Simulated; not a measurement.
Calculated 17O NMR of the central transition for Rb2TiSi3O9

Cell: a measured structure from the Crystallography Open Database (COD), its atoms then relaxed with PBE in this cell.

```xyz
30
Lattice="6.8960 0.0000 0.0000 -3.4480 5.9721 0.0000 0.0000 0.0000 9.9430" Properties=species:S:1:pos:R:3 pbc="T T T"
Rb    0.0000    3.9814    0.5793
Rb    3.4480    1.9907    5.5508
Rb    3.4480    1.9907    9.3637
Rb    0.0000    3.9814    4.3922
Ti    0.0000    0.0000    0.0000
Ti    0.0000    0.0000    4.9715
Si    1.7636    1.4596    2.4857
Si   -0.3822    2.2571    7.4573
Si    4.7502    0.7976    2.4857
Si    1.6844    4.5125    7.4573
Si    3.8302    3.7150    2.4857
Si   -1.3022    5.1746    7.4573
O     3.1066    0.4900    2.4857
O     1.1290    2.9354    7.4573
O     4.9183    2.4454    2.4857
O     0.3414    5.4821    7.4573
O     2.3190    3.0367    2.4857
O    -1.4703    3.5267    7.4573
O     0.9413    1.3021    1.1139
O    -0.6570    1.4663    6.0854
O     5.2977    0.1641    1.1139
O     2.5067    4.6700    6.0854
O     4.1050    4.5059    1.1139
O    -1.8497    5.8080    6.0854
O     2.5067    4.6700    8.8291
O     4.1050    4.5059    3.8576
O    -1.8497    5.8080    8.8291
O     0.9413    1.3021    3.8576
O    -0.6570    1.4663    8.8291
O     5.2977    0.1641    3.8576
```

Sites (sets of like atoms) are named by element and the number of their first atom in this list.

Level of theory: DFT, PBE, plane waves and PAW, scalar-relativistic, 420 eV cutoff, Γ-centred 4×4×3 k-points, Fermi–Dirac smearing 0.02 eV.

17O has I = 5/2 and Q = -25.58 mb (Pyykkö 2018); at 16.4 T its Larmor frequency is ν₀ = 94.7 MHz. Only the quadrupole interaction is simulated: positions count from each site's isotropic chemical shift, and J coupling is left out, as are shift anisotropy and dipolar coupling, which fast spinning averages.

Simulated pattern of one O site (fast magic-angle spinning, Gaussian broadening 0.2 kHz):

| offset (kHz) | height |
| --- | --- |
| -4.105 | 0 |
| -3.971 | 2 |
| -3.838 | 7 |
| -3.704 | 9 |
| -3.571 | 9 |
| -3.437 | 10 |
| -3.304 | 10 |
| -3.170 | 10 |
| -3.037 | 15 |
| -2.903 | 28 |
| -2.770 | 37 |
| -2.636 | 41 |
| -2.503 | 47 |
| -2.369 | 59 |
| -2.236 | 87 |
| -2.102 | 98 |
| -1.969 | 81 |
| -1.835 | 73 |
| -1.702 | 70 |
| -1.568 | 70 |
| -1.435 | 73 |
| -1.301 | 80 |
| -1.168 | 95 |
| -1.034 | 100 |
| -0.901 | 82 |
| -0.767 | 69 |
| -0.634 | 61 |
| -0.500 | 56 |
| -0.367 | 50 |
| -0.233 | 33 |
| -0.100 | 8 |
| 0.034 | 0 |

Task: Which |C_Q| and η does the pattern imply?

Result: The pattern spans 3.72 kHz before broadening and its centre of gravity is at -1.61 kHz, which fixes P_Q; the places of the horns and steps fix η. That gives P_Q = 5.04 MHz, |C_Q| = 4.91 MHz and η = 0.40, the values that the calculation gives site O13 (2 Si at 1.66–1.67 Å, angle 134°; also 2 Rb at 3.15 Å). The other sites have |C_Q| = 3.48 MHz. The sign of C_Q can't be read from the pattern.

At O13 V_zz runs parallel to the line that joins its two neighbours (within 1°).

Run time: the run behind this (30 atoms in its input) needed 2.8 min of wall time on one thread of Arm Neoverse V1. Command: `dft run input.yaml --threads 1 --pin off --max-ram 3072MiB --backend cpu --events-out ev --progress --plain --runs-dir out`. The host was shared, so the time is rough. The program was a development build.
